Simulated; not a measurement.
**Ti2C: how settings move the results**

One table from this session's results is given with a row withheld; the runs are named, their logs left out.

Program: an electronic-structure code. Level of theory: DFT PBE, scalar-relativistic, plane waves, PAW for the base; runs at other levels say so in their headings and inputs. These are calculated values, not measurements.

1 further run of the same task is left out (it didn't finish).

### The structure to begin with

Symmetry: R-3m, No. 166, trigonal system. Conventional cell: a = 3.081 Å, b = 3.081 Å, c = 14.441 Å, α = 90.00°, β = 90.00°, γ = 120.00°. Around Ti (site symmetry 3m) lie 3 C at 2.11 Å. C (site symmetry -3m) is surrounded by 6 Ti at 2.11 Å.

Coordinates:

```cif
data_structure
_symmetry_space_group_name_H-M 'R-3m:H'
_symmetry_Int_Tables_number 166
_cell_length_a 3.0814
_cell_length_b 3.0814
_cell_length_c 14.4413
_cell_angle_alpha 90.000
_cell_angle_beta 90.000
_cell_angle_gamma 120.000
_cell_volume 118.75
loop_
_atom_site_label
_atom_site_type_symbol
_atom_site_symmetry_multiplicity
_atom_site_Wyckoff_symbol
_atom_site_fract_x
_atom_site_fract_y
_atom_site_fract_z
_atom_site_occupancy
Ti1 Ti 6 c 0.00000 0.00000 0.24550 1
C1 C 3 b 0.33333 0.66667 0.16667 1
```

Source of the structure: the Materials Project (structure only). It is taken as it stands there.

Set-up of the first run:

File input.yaml:

```yaml
crystal:
  lattice:
    - [1.540698181, 0.8895225095, 4.8137698526]
    - [-1.540698181, 0.8895225095, 4.8137698526]
    - [0.0, -1.779045019, 4.8137698526]
  atoms:
    - { symbol: Ti, position: [0.24549783, 0.24549783, 0.24549783] }
    - { symbol: Ti, position: [0.75450217, 0.75450217, 0.75450217] }
    - { symbol: C, position: [0.5, 0.5, 0.5] }
basis:
  ecutwfc: 420
kpoints:
  mp_grid: { grid: [6, 6, 6] }
hamiltonian:
  xc: pbe
scf:
  occupations: { method: gaussian, width: 0.1 }
output:
  forces: true
  stress: true
  eigenvalues: true
```

The run is started by

```
$ dft run input.yaml --threads 1 --pin off --max-ram 2560MiB --backend cpu --events-out ev --progress --plain --runs-dir out
```

Steps of the session up to this table: Probe: one point at the start; The base run, for reference; Functional: LDA; Functional: PBEsol; Functional: r2SCAN.

One of the session's tables, all rows but one given; the rest of the session is left out.

| functional | pressure (GPa) | largest force (eV/Å) |
| --- | --- | --- |
| PBE | 0.6 | 0.003 |
| LDA | -9.3 | 0.387 |
| PBEsol | -4.7 | 0.199 |
| r2SCAN | ? | ? |

**Question.** Estimate the row for r2SCAN.

As computed: pressure (GPa): -0.5; largest force (eV/Å): 0.084. In the column «pressure (GPa)» it lies between PBEsol (-4.7) and PBE (0.6).

Wall-clock times with 3 atoms in the input, where recorded: PBEsol single point, 24 s; LDA single point, 26 s; r2SCAN single point, 47 s; PBE single point (4 runs), 2.1 to 77 s each. They ran on one thread of Intel Xeon Platinum 8259CL (Skylake/Cascade Lake). Each time covers all that its run computed. The hosts were shared, so the times are rough. The program was a development build.
